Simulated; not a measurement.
Runs of the program on GaN. The structure is cubic, space group F-43m (No. 216). The conventional cell has a = 4.507 Å, b = 4.507 Å, c = 4.507 Å, α = 90.00°, β = 90.00°, γ = 90.00°. Ga (site symmetry -43m) is surrounded by 4 N at 1.95 Å. Around N (site symmetry -43m) lie 4 Ga at 1.95 Å. The cell is a database's computed one.

```csv
task,level,potentials or basis,k mesh,cutoff (eV),basis error allowed,gap on the mesh (eV),pressure (GPa),V0 of scaled cells (Å³/atom),B0 (GPa)
single point,PBEsol,all-electron PAW datasets made for the crystal,8 × 8 × 8,440,-,1.68,-1.1,-,-
single point,PBEsol,"all-electron LAPW, scalar-relativistic",10 × 10 × 10,421,0.001 eV/atom,1.68,-1.1,-,-
equation of state,r2SCAN,"all-electron LAPW, scalar-relativistic",10 × 10 × 10,-,0.001 eV/atom,-,-,11.38,196
equation of state,PBEsol,"all-electron LAPW, scalar-relativistic",10 × 10 × 10,-,0.0005 eV/atom,-,-,11.38,(a)
```

Alike in all rows: no spin polarisation; cell as given; smearing fermi-dirac 0.05 eV.

Problem. Fill in the values left out.

Solution. (a) 188.

A k mesh can miss the band edges, and the runs leave out spin-orbit coupling on Ga.

The runs don't all hold the same shells in valence.

Time and hardware: 4 timed runs behind this (inputs of 2 atoms) took 2.7 s to 4.3 min of wall time each, on 1 to 2 threads of various Arm Neoverse and Intel Xeon processors. The hosts were shared with other jobs. The program was a development build.
